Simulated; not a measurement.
Method: DFT PBE, scalar-relativistic, plane waves, PAW. Settings: cutoff 420 eV, Γ-centred meshes spaced at most about 0.3 Å⁻¹ (2π included), Gaussian smearing. No spin polarisation.

All energies are static (0 K, no zero-point motion).

Two forms of KI were relaxed alike.

A.

```cif
data_structure
_symmetry_space_group_name_H-M 'Fm-3m'
_symmetry_Int_Tables_number 225
_cell_length_a 7.1781
_cell_length_b 7.1781
_cell_length_c 7.1781
_cell_angle_alpha 90.000
_cell_angle_beta 90.000
_cell_angle_gamma 90.000
_cell_volume 369.86
loop_
_atom_site_label
_atom_site_type_symbol
_atom_site_symmetry_multiplicity
_atom_site_Wyckoff_symbol
_atom_site_fract_x
_atom_site_fract_y
_atom_site_fract_z
_atom_site_occupancy
K1 K 4 a 0.00000 0.00000 0.00000 1
I1 I 4 b 0.50000 0.00000 0.00000 1
```

B.

```cif
data_structure
_symmetry_space_group_name_H-M 'P6_3/mmc'
_symmetry_Int_Tables_number 194
_cell_length_a 6.0889
_cell_length_b 6.0889
_cell_length_c 7.1197
_cell_angle_alpha 90.000
_cell_angle_beta 90.000
_cell_angle_gamma 120.000
_cell_volume 228.59
loop_
_atom_site_label
_atom_site_type_symbol
_atom_site_symmetry_multiplicity
_atom_site_Wyckoff_symbol
_atom_site_fract_x
_atom_site_fract_y
_atom_site_fract_z
_atom_site_occupancy
K1 K 2 d 0.33333 0.66667 0.75000 1
I1 I 2 c 0.33333 0.66667 0.25000 1
```

Question: Which form is favoured at zero pressure, and by what margin per atom?

Answer: A is lower, by 40 meV/atom. A has the rock salt type, space group Fm-3m (No. 225), 46.2 Å³/atom and a gap of 3.86 eV on its mesh; B has space group P6_3/mmc (No. 194), 57.1 Å³/atom and a gap of 3.75 eV. Counting I atoms around K (those within 1.25 times the shortest such distance or 1.15 times the sum of covalent radii), A has K 6 and B has K 5. The denser one is the lower, and pressure would at first widen the difference. In A, K has 6 I at 3.59 Å; I is surrounded by 6 K at 3.59 Å. In B, K is surrounded by 5 I at 3.52–3.56 Å; I is surrounded by 5 K at 3.52–3.56 Å. Origin: A, reached from a cell as deposited in COD, among other starts; B, invented. Checks on B: no imaginary mode at Γ (other wave vectors untested).

These runs have no spin–orbit coupling, which can matter for I. Kohn–Sham gaps at this level usually fall short of measured ones. The missing spin–orbit coupling can work the other way here.
